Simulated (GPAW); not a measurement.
# Au (Fm-3m) in GPAW: settings compared

Aim: see how the results for Au move with the level of theory and the settings. Levels: SCAN+D3, vdW-DF, LDA, PBE, AM05. Tasks: equation of state, band structure.

All numbers are computed with GPAW 26.7.0; they aren't measurements. Logs are shortened: lines on timing, memory, paths and dates and some standing lists are left out, and cuts for length are marked. The log counts tension as positive stress, the text compression.

## Step 1: The structure

It takes space group Fm-3m (No. 225, cubic). Conventional cell: a = 4.070 Å, b = 4.070 Å, c = 4.070 Å, α = 90.00°, β = 90.00°, γ = 90.00°. Au (site symmetry m-3m) has 12 Au at 2.88 Å as nearest neighbours.

## Step 2: Equation of state, SCAN+D3

Input file run.py:

```python
from ase.calculators.mixing import SumCalculator
from ase.eos import EquationOfState
from ase.io import Trajectory, read
from ase.units import GPa
from dftd3.ase import DFTD3
from gpaw import GPAW, PW

atoms = read('Au.cif')

traj = Trajectory('eos.traj', 'w')
volumes, energies = [], []
for x in [0.94, 0.96, 0.98, 1.0, 1.02, 1.04, 1.06]:
    a = atoms.copy()
    a.set_cell(atoms.cell * x**(1 / 3), scale_atoms=True)
    calc = GPAW(mode=PW(600),
                xc='MGGA_X_SCAN+MGGA_C_SCAN',
                kpts={'size': (11, 11, 11), 'gamma': True},
                occupations={'name': 'fermi-dirac', 'width': 0.05},
                nbands=14,
                convergence={'density': 1e-05, 'energy': 1e-05},
                maxiter=150,
                txt=f'eos-{x:.2f}.txt')
    a.calc = SumCalculator([calc, DFTD3(method='scan', damping='d3zero')])
    energies.append(a.get_potential_energy())
    volumes.append(a.get_volume())
    p = -a.get_stress()[:3].mean() / GPa
    calc.write(f'eos-{x:.2f}.gpw')
    traj.write(a)
    print(f'{x:.2f} {volumes[-1]:10.4f} A^3 {energies[-1]:14.6f} eV {p:9.3f} GPa', flush=True)

v0, e0, B = EquationOfState(volumes, energies, eos='birchmurnaghan').fit()
print(f'V0 = {v0:.4f} A^3, E0 = {e0:.6f} eV, B0 = {B / GPa:.2f} GPa')
```

Input file Au.cif:

```cif
data_Au
_cell_length_a 2.87792460
_cell_length_b 2.87792460
_cell_length_c 2.87792460
_cell_angle_alpha 60.00000000
_cell_angle_beta 60.00000000
_cell_angle_gamma 60.00000000
_space_group_name_H-M_alt 'P1'
_space_group_name_Hall 'P 1'
_space_group_IT_number 1
loop_
_space_group_symop_operation_xyz
'x,y,z'
loop_
_atom_site_label
_atom_site_type_symbol
_atom_site_symmetry_multiplicity
_atom_site_Wyckoff_symbol
_atom_site_fract_x
_atom_site_fract_y
_atom_site_fract_z
_atom_site_occupancy
Au1 Au 1 a 0.0000000000 0.0000000000 0.0000000000 1
```

Potentials or basis: GPAW PAW data sets (gpaw-data 1.2.1), pw.

The run is started by

```
$ OMP_NUM_THREADS=1 python run.py
```

What it wrote:

```text
__  _  _
 | _ |_)|_||  |
 |__||  | ||/\| - 26.7.0

Input parameters:
  mode=PW(ecut=600.0),
  convergence={'density': 1e-05, 'energy': 1e-05},
  kpts=MonkhorstPack(size=(11, 11, 11), gamma=True),
  maxiter=150,
  nbands=14,
  occupations=Occupations(name='fermi-dirac', width=0.05),
  xc=XC(name='MGGA_X_SCAN+MGGA_C_SCAN')

Diagonalizing LCAO Hamiltonian
Converting LCAO to pw mode

       Au

Atoms  # Å, Bohr magnetons
|   | symbol |        x |        y |        z |    initial magnetic moments |
|---|--------|----------|----------|----------|-----------------------------|
| 0 |     Au | 0.000000 | 0.000000 | 0.000000 | ( 0.0000,  0.0000,  0.0000) |

Unit cell  # Å
| periodic |        x |        y |        z |  lengths |    angles |
|----------|----------|----------|----------|----------|-----------|
|      yes | 2.819175 | 0.000000 | 0.000000 | 2.819175 | 60.000000 |
|      yes | 1.409587 | 2.441477 | 0.000000 | 2.819175 | 60.000000 |
|      yes | 1.409587 | 0.813826 | 2.301847 | 2.819175 | 60.000000 |

Number of symmetries: 48
Symmetry operations  # r_c * U_cc + t_c -> r_c
|    | kind |            matrix            |
|----|------|------------------------------|
|  0 |  σ   |  1, 0, 0,  1, 0,-1,  1,-1, 0 |
|  1 |  C2  |  1, 0, 0,  1,-1, 0,  1, 0,-1 |
|  2 |  E   |  1, 0, 0,  0, 1, 0,  0, 0, 1 |
|  3 |  σ   |  1, 0, 0,  0, 0, 1,  0, 1, 0 |
|  4 |  C4  |  1, 0,-1,  1, 0, 0,  1,-1, 0 |
|  5 |  S6  |  1, 0,-1,  1,-1, 0,  1, 0, 0 |
|  6 |  σ   |  1, 0,-1,  0, 1,-1,  0, 0,-1 |
|  7 |  C3  |  1, 0,-1,  0, 0,-1,  0, 1,-1 |
|  8 |  S6  |  1,-1, 0,  1, 0, 0,  1, 0,-1 |
|  9 |  C4  |  1,-1, 0,  1, 0,-1,  1, 0, 0 |
| 10 |  C3  |  1,-1, 0,  0,-1, 1,  0,-1, 0 |
| 11 |  σ   |  1,-1, 0,  0,-1, 0,  0,-1, 1 |
| 12 |  σ   |  0, 1, 0,  1, 0, 0,  0, 0, 1 |
| 13 |  C4  |  0, 1, 0,  0, 1,-1, -1, 1, 0 |
| 14 |  C3  |  0, 1, 0,  0, 0, 1,  1, 0, 0 |
| 15 |  S6  |  0, 1, 0, -1, 1, 0,  0, 1,-1 |
| 16 |  C2  |  0, 1,-1,  1, 0,-1,  0, 0,-1 |
| 17 |  σ   |  0, 1,-1,  0, 1, 0, -1, 1, 0 |
| 18 |  S4  |  0, 1,-1,  0, 0,-1,  1, 0,-1 |
| 19 |  C4  |  0, 1,-1, -1, 1, 0,  0, 1, 0 |
| 20 |  C3  |  0, 0, 1,  1, 0, 0,  0, 1, 0 |
| 21 |  σ   |  0, 0, 1,  0, 1, 0,  1, 0, 0 |
| 22 |  S6  |  0, 0, 1,  0,-1, 1, -1, 0, 1 |
| 23 |  C4  |  0, 0, 1, -1, 0, 1,  0,-1, 1 |
| 24 |  S4  |  0, 0,-1,  1, 0,-1,  0, 1,-1 |
| 25 |  C3  |  0, 0,-1,  0, 1,-1,  1, 0,-1 |
| 26 |  C2  |  0, 0,-1,  0,-1, 0, -1, 0, 0 |
| 27 |  S6  |  0, 0,-1, -1, 0, 0,  0,-1, 0 |
| 28 |  S4  |  0,-1, 1,  1,-1, 0,  0,-1, 0 |
| 29 |  C4  |  0,-1, 1,  0, 0, 1, -1, 0, 1 |
| 30 |  C2  |  0,-1, 1,  0,-1, 0,  1,-1, 0 |
| 31 |  σ   |  0,-1, 1, -1, 0, 1,  0, 0, 1 |
| 32 |  C3  |  0,-1, 0,  1,-1, 0,  0,-1, 1 |
| 33 |  S6  |  0,-1, 0,  0, 0,-1, -1, 0, 0 |
| 34 |  S4  |  0,-1, 0,  0,-1, 1,  1,-1, 0 |
| 35 |  C2  |  0,-1, 0, -1, 0, 0,  0, 0,-1 |
| 36 |  C2  | -1, 1, 0,  0, 1, 0,  0, 1,-1 |
| 37 |  S6  | -1, 1, 0,  0, 1,-1,  0, 1, 0 |
| 38 |  S4  | -1, 1, 0, -1, 0, 1, -1, 0, 0 |
| 39 |  C3  | -1, 1, 0, -1, 0, 0, -1, 0, 1 |
| 40 |  S6  | -1, 0, 1,  0, 0, 1,  0,-1, 1 |
| 41 |  C2  | -1, 0, 1,  0,-1, 1,  0, 0, 1 |
| 42 |  C3  | -1, 0, 1, -1, 1, 0, -1, 0, 0 |
| 43 |  S4  | -1, 0, 1, -1, 0, 0, -1, 1, 0 |
| 44 |  C2  | -1, 0, 0,  0, 0,-1,  0,-1, 0 |
| 45 |  i   | -1, 0, 0,  0,-1, 0,  0, 0,-1 |
| 46 |  σ   | -1, 0, 0, -1, 1, 0, -1, 0, 1 |
| 47 |  C2  | -1, 0, 0, -1, 0, 1, -1, 1, 0 |

BZ-sampling:
  Number of BZ points: 1331
  Number of IBZ points: 56

  Monkhorst-Pack size: [11, 11, 11]
  Monkhorst-Pack shift: [0, 0, 0]

K-points  # in reciprocal-cell coordinates
|     |                                coordinates |     weight |
|-----|--------------------------------------------|------------|
|   0 | (  0.00000000,   0.00000000,   0.00000000) | 0.00075131 |
|   1 | (  0.09090909,   0.09090909,   0.00000000) | 0.00450789 |
|   2 | (  0.09090909,   0.09090909,   0.09090909) | 0.00601052 |
|   3 | (  0.18181818,   0.09090909,   0.09090909) | 0.00901578 |
|   4 | (  0.18181818,   0.18181818,   0.00000000) | 0.00450789 |
|   5 | (  0.18181818,   0.18181818,   0.09090909) | 0.01803156 |
|   6 | (  0.18181818,   0.18181818,   0.18181818) | 0.00601052 |
|   7 | (  0.27272727,   0.18181818,   0.09090909) | 0.01803156 |
|   8 | (  0.27272727,   0.18181818,   0.18181818) | 0.01803156 |
|   9 | (  0.27272727,   0.27272727,   0.00000000) | 0.00450789 |
| ... |                                            |            |
|  55 | (  0.45454545,   0.45454545,   0.45454545) | 0.00601052 |

Plane wave coefficients: 538
Cutoff: 600.0 eV

Spin-components: 1 (collinear spins)
Bands:           14
Projectors:      6
Spin-degeneracy: 2
Datatype:        complex128

Parallelization:
  kpt:    1
  domain: 1
  band:   1

Density:
  Valence electrons: 11.0
  Components: 1
  Grid points: [16 16 16]
  Charge: 0.0  # |e|

Potential:
  Grid points: [16 16 16]

species:
  Au:
    name:    Gold
    Z:       79.0
    valence: 11
    core:    68
    charge:  0.0  # [|e|]
    compensation charges:
      type: gauss
      rc: 0.42  # [Å]
      lmax: 2
    cutoffs:
      filter: 2.33  # [Å]
      core: 2.81  # [Å]
    projectors
    | kind |    occ | energy [eV] | rcut [Å] |
    |------|--------|-------------|----------|
    |   6s |  1.000 |      -5.728 |    1.323 |
    |   6p |  0.000 |      -0.775 |    1.323 |
    |   5d | 10.000 |      -6.891 |    1.323 |
    |    s |        |      21.484 |    1.323 |
    |    p |        |      26.436 |    1.323 |
    |    d |        |      20.321 |    1.323 |

    Using partial waves for Au as LCAO basis

Reference energy: -516598.271109  # eV

eigensolver:
  PPCG
  Converge bands: occupied
  niter=2

density mixing:
  MSR1-Mixer
  Pratt-step length: 0.05
  Maximum mixing coefficient: 0.75
  Old densities: 10
  SVD Regularization: 0.005
  Good broyden scale: 1.0
  Trust region scale: 1.0
  Backstep threshold: 4.0
  History deletion threshold: 6.0
  Fourier metric: weight=20.0, sigma=0.015

occupation numbers:
  Fermi-Dirac:
    width: 0.0500  # eV

poisson solver:
  ecut: 4800.0  # eV

xc functional:
  name: MGGA_X_SCAN+MGGA_C_SCAN with 2 nearest neighbor stencil

convergence criteria:
- Maximum integral of absolute [dens]ity change: 1e-05 electrons / valence electron
- Maximum [total energy] change in last 3 cyles: 1e-05 eV / valence electron
- Maximum integral of absolute [eigenst]ate change: 4e-08 eV^2 / valence electron
maximum number of iterations: 150

SCF iterations
|iter     | |      energy | eigst |  dens |
|---------|-|-------------|-------|-------|
|iter:   1| |  -42.585424 | -0.35 |       |
|iter:   2| |  -41.686306 | -1.42 | -1.09 |
|iter:   3| |  -41.589841 | -3.01 | -1.22 |
|iter:   4| |  -41.536249 | -2.81 | -1.42 |
|iter:   5| |  -41.536666 | -3.60 | -1.92 |
|iter:   6| |  -41.539041 | -3.36 | -2.31 |
|iter:   7| |  -41.538832 | -5.54 | -2.80 |
|iter:   8| |  -41.538814 | -6.27 | -3.42 |
|iter:   9| |  -41.538813c| -6.83 | -3.83 |
|iter:  10| |  -41.538813c| -7.93c| -4.77 |
|iter:  11| |  -41.538813c| -8.36c| -5.17c|

Converged in 11 steps
Energy contributions relative to reference atoms: (reference = -516598.271109)

Energy contributions:
  Kinetic:           6.827535
  Coulomb:          -6.475894
  Zero:              0.109043
  External:          0.000000
  Xc:              -41.998579
  Entropy:          -0.001833
  Spinorbit:         0.000000
  ----------------------------
  Free energy:     -41.539730
  Extrapolated:    -41.538813

dipole moment: (-19.281556, -11.132211, -7.871662)  # |e|*Ang

Fermi level: 10.966
Eigenvalues  # (at kpt = [0.000, 0.000, 0.000])
| band index |      eig [eV] | occ [0-2] |
|------------|---------------|-----------|
|          0 |        -0.072 |     2.000 |
|          1 |         5.689 |     2.000 |
|          2 |         5.689 |     2.000 |
|          3 |         5.689 |     2.000 |
|          4 |         7.413 |     2.000 |
|          5 |         7.414 |     2.000 |
|          6 |        27.698 |     0.000 |
|          7 |        31.912 |     0.000 |
|          8 |        31.912 |     0.000 |
|          9 |        31.912 |     0.000 |
|         10 |        36.505 |     0.000 |
|         11 |        41.507 |     0.000 |
|         12 |        41.507 |     0.000 |
|         13 |        41.507 |     0.000 |

No gap
No difference between direct/indirect transitions

Stress tensor  # eV/Ang^3
|         x |         y |         z |
|-----------|-----------|-----------|
| -0.129353 |  0.000000 |  0.000000 |
|  0.000000 | -0.129353 |  0.000000 |
|  0.000000 |  0.000000 | -0.129353 |

# Writing to eos-0.94.gpw (mode='')
```

Wall time 2.5 min (1 thread of Intel Xeon Platinum 8488C (Sapphire Rapids), shared host); peak memory 0.84 GiB.

What came out:

| Property | Result |
| --- | --- |
| Equilibrium volume | 17.21 Å³/atom (rough: see the caveat) |
| Bulk modulus | 175 GPa (rough) |

Energy against volume, from the lowest point:
| volume (Å³/atom) | energy (meV/atom) |
| --- | --- |
| 15.843 | 72.64 |
| 16.181 | 39.24 |
| 16.518 | 17.02 |
| 16.855 | 4.32 |
| 17.192 | 0.00 |
| 17.529 | 3.00 |
| 17.866 | 12.40 |

Caveat: with this Au data set, volumes or pressures lay over 1.5 % or 2 GPa off other programs in two to four cells of ten; the PAW data sets were made with another functional, which shifts forces and pressure a little. The run has no spin-orbit coupling, so splittings on Au are missing.

## Step 3: Band structure, vdW-DF, spin-orbit coupling, no magnetisation

Input file run.py:

```python
import numpy as np
import spglib
from ase import Atoms
from ase.dft.bandgap import bandgap
from ase.io import read, write
from gpaw import GPAW, PW
from gpaw.spinorbit import soc_eigenstates

atoms = read('Au.cif')
cell, positions, numbers = spglib.find_primitive(
    (atoms.cell[:], atoms.get_scaled_positions(), atoms.numbers), symprec=1e-4)
atoms = Atoms(numbers, cell=cell, scaled_positions=positions, pbc=True)

calc = GPAW(mode=PW(600),
            xc={'name': 'vdW-DF', 'backend': 'libvdwxc'},
            kpts={'size': (11, 11, 11), 'gamma': True},
            occupations={'name': 'fermi-dirac', 'width': 0.05},
            nbands=14,
            convergence={'density': 1e-05, 'energy': 1e-05},
            maxiter=150,
            txt='gpaw.txt')
atoms.calc = calc
energy = atoms.get_potential_energy()
forces = atoms.get_forces()
calc.write('gs.gpw')
write('result.traj', atoms)
print(f'Energy: {energy:.6f} eV')
print('Forces (eV/A):')
print(forces.round(4))
print('Fermi level:', round(calc.get_fermi_level(), 4), 'eV')
print(f'Gap: {bandgap(calc)[0]:.4f} eV, direct: {bandgap(calc, direct=True)[0]:.4f} eV')

path = atoms.cell.bandpath('GXWKGLUWLK,UX', npoints=100, eps=1e-4)
bs_calc = calc.fixed_density(kpts=path, symmetry='off', nbands=21,
                             convergence={'bands': 'CBM+6.0', 'eigenstates': 1e-6}, txt='bands.txt')
bs = bs_calc.band_structure()
bs.write('bs.json')
print(f'Gap on the path: {bandgap(bs_calc)[0]:.4f} eV')

soc = soc_eigenstates(bs_calc, theta=0, phi=0)
np.savetxt('soc_bands.dat', soc.eigenvalues(), fmt='%.4f')
mesh = soc_eigenstates('gs.gpw', theta=0, phi=0)
np.savetxt('soc_mesh.dat', mesh.eigenvalues(), fmt='%.4f')
print('Fermi level with spin-orbit coupling:', round(mesh.fermi_level, 4), 'eV')
```

Input file Au.cif:

```cif
data_Au
_cell_length_a 4.07000000
_cell_length_b 4.07000000
_cell_length_c 4.07000000
_cell_angle_alpha 90.00000000
_cell_angle_beta 90.00000000
_cell_angle_gamma 90.00000000
_space_group_name_H-M_alt 'Fm-3m'
_space_group_name_Hall '-F 4 2 3'
_space_group_IT_number 225
loop_
_space_group_symop_operation_xyz
'x,y,z'
'-x,-y,-z'
'-y,x,z'
'y,-x,-z'
'-x,-y,z'
'x,y,-z'
'y,-x,z'
'-y,x,-z'
'x,-y,-z'
'-x,y,z'
'-y,-x,-z'
'y,x,z'
'-x,y,-z'
'x,-y,z'
'y,x,-z'
'-y,-x,z'
'z,x,y'
'-z,-x,-y'
'z,-y,x'
'-z,y,-x'
'z,-x,-y'
'-z,x,y'
'z,y,-x'
'-z,-y,x'
'-z,x,-y'
'z,-x,y'
'-z,-y,-x'
'z,y,x'
'-z,-x,y'
'z,x,-y'
'-z,y,x'
'z,-y,-x'
'y,z,x'
'-y,-z,-x'
'x,z,-y'
'-x,-z,y'
'-y,z,-x'
'y,-z,x'
'-x,z,y'
'x,-z,-y'
'-y,-z,x'
'y,z,-x'
'-x,-z,-y'
'x,z,y'
'y,-z,-x'
'-y,z,x'
'x,-z,y'
'-x,z,-y'
'x,y+1/2,z+1/2'
'-x,-y+1/2,-z+1/2'
'-y,x+1/2,z+1/2'
[... 62 lines left out ...]
'-z+1/2,-x,-y+1/2'
'z+1/2,-y,x+1/2'
'-z+1/2,y,-x+1/2'
'z+1/2,-x,-y+1/2'
'-z+1/2,x,y+1/2'
'z+1/2,y,-x+1/2'
'-z+1/2,-y,x+1/2'
'-z+1/2,x,-y+1/2'
'z+1/2,-x,y+1/2'
'-z+1/2,-y,-x+1/2'
'z+1/2,y,x+1/2'
'-z+1/2,-x,y+1/2'
'z+1/2,x,-y+1/2'
'-z+1/2,y,x+1/2'
'z+1/2,-y,-x+1/2'
'y+1/2,z,x+1/2'
'-y+1/2,-z,-x+1/2'
'x+1/2,z,-y+1/2'
'-x+1/2,-z,y+1/2'
'-y+1/2,z,-x+1/2'
'y+1/2,-z,x+1/2'
'-x+1/2,z,y+1/2'
'x+1/2,-z,-y+1/2'
'-y+1/2,-z,x+1/2'
'y+1/2,z,-x+1/2'
'-x+1/2,-z,-y+1/2'
'x+1/2,z,y+1/2'
'y+1/2,-z,-x+1/2'
'-y+1/2,z,x+1/2'
'x+1/2,-z,y+1/2'
'-x+1/2,z,-y+1/2'
'x+1/2,y+1/2,z'
'-x+1/2,-y+1/2,-z'
'-y+1/2,x+1/2,z'
'y+1/2,-x+1/2,-z'
'-x+1/2,-y+1/2,z'
'x+1/2,y+1/2,-z'
'y+1/2,-x+1/2,z'
'-y+1/2,x+1/2,-z'
'x+1/2,-y+1/2,-z'
'-x+1/2,y+1/2,z'
'-y+1/2,-x+1/2,-z'
'y+1/2,x+1/2,z'
'-x+1/2,y+1/2,-z'
'x+1/2,-y+1/2,z'
'y+1/2,x+1/2,-z'
'-y+1/2,-x+1/2,z'
'z+1/2,x+1/2,y'
'-z+1/2,-x+1/2,-y'
'z+1/2,-y+1/2,x'
'-z+1/2,y+1/2,-x'
'z+1/2,-x+1/2,-y'
'-z+1/2,x+1/2,y'
'z+1/2,y+1/2,-x'
'-z+1/2,-y+1/2,x'
'-z+1/2,x+1/2,-y'
'z+1/2,-x+1/2,y'
'-z+1/2,-y+1/2,-x'
'z+1/2,y+1/2,x'
'-z+1/2,-x+1/2,y'
'z+1/2,x+1/2,-y'
'-z+1/2,y+1/2,x'
'z+1/2,-y+1/2,-x'
'y+1/2,z+1/2,x'
'-y+1/2,-z+1/2,-x'
'x+1/2,z+1/2,-y'
'-x+1/2,-z+1/2,y'
'-y+1/2,z+1/2,-x'
'y+1/2,-z+1/2,x'
'-x+1/2,z+1/2,y'
'x+1/2,-z+1/2,-y'
'-y+1/2,-z+1/2,x'
'y+1/2,z+1/2,-x'
'-x+1/2,-z+1/2,-y'
'x+1/2,z+1/2,y'
'y+1/2,-z+1/2,-x'
'-y+1/2,z+1/2,x'
'x+1/2,-z+1/2,y'
'-x+1/2,z+1/2,-y'
loop_
_atom_site_label
_atom_site_type_symbol
_atom_site_symmetry_multiplicity
_atom_site_Wyckoff_symbol
_atom_site_fract_x
_atom_site_fract_y
_atom_site_fract_z
_atom_site_occupancy
Au1 Au 4 a 0.0000000000 0.0000000000 0.0000000000 1
```

Potentials or basis: GPAW PAW data sets (gpaw-data 1.2.1), pw.

The run is started by

```
$ OMP_NUM_THREADS=1 python run.py
```

Wall time 14 s (1 thread of Intel Xeon Platinum 8488C (Sapphire Rapids), shared host); peak memory 0.24 GiB.

Results (log left out):

```yaml
Free_energy: -94.7463 eV
Band_gap_along_the_path: none (metal or under the smearing width)
```

Levels at the corners of the path, in eV from the Fermi level:
| point | band 6 | band 7 | band 8 | band 9 | band 10 | band 11 | band 12 | band 13 | band 14 |
| --- | --- | --- | --- | --- | --- | --- | --- | --- | --- |
| Γ | -5.61 | -4.34 | -4.34 | -3.15 | -3.15 | -3.15 | -3.15 | 15.86 | 15.86 |
| X | -2.50 | -2.28 | -2.28 | -1.19 | -1.19 | 0.76 | 0.76 | 5.84 | 5.84 |
| W | -5.24 | -3.36 | -3.36 | -1.80 | -1.80 | 4.82 | 4.82 | 5.34 | 5.34 |
| K | -4.16 | -3.16 | -3.16 | -2.09 | -2.09 | 3.76 | 3.76 | 4.67 | 4.67 |
| Γ | -5.61 | -4.34 | -4.34 | -3.15 | -3.15 | -3.15 | -3.15 | 15.86 | 15.86 |
| L | -4.48 | -2.54 | -2.54 | -1.78 | -1.78 | -1.10 | -1.10 | 3.11 | 3.11 |
| U | -4.16 | -3.16 | -3.16 | -2.09 | -2.09 | 3.76 | 3.76 | 4.67 | 4.67 |
| W | -5.24 | -3.36 | -3.36 | -1.80 | -1.80 | 4.82 | 4.82 | 5.34 | 5.34 |
| L | -4.48 | -2.54 | -2.54 | -1.78 | -1.78 | -1.10 | -1.10 | 3.11 | 3.11 |
| K | -4.16 | -3.16 | -3.16 | -2.09 | -2.09 | 3.76 | 3.76 | 4.67 | 4.67 |
| U | -4.16 | -3.16 | -3.16 | -2.09 | -2.09 | 3.76 | 3.76 | 4.67 | 4.67 |
| X | -2.50 | -2.28 | -2.28 | -1.19 | -1.19 | 0.76 | 0.76 | 5.84 | 5.84 |

Caveat: spin-orbit coupling was added after a scalar SCF, so levels and gaps hold it while energy, forces, pressure and moments don't; this program's spin-orbit splittings come out too wide for heavy elements; the PAW data sets were made with another functional, which shifts forces and pressure a little.

[end of part 1 of 2]
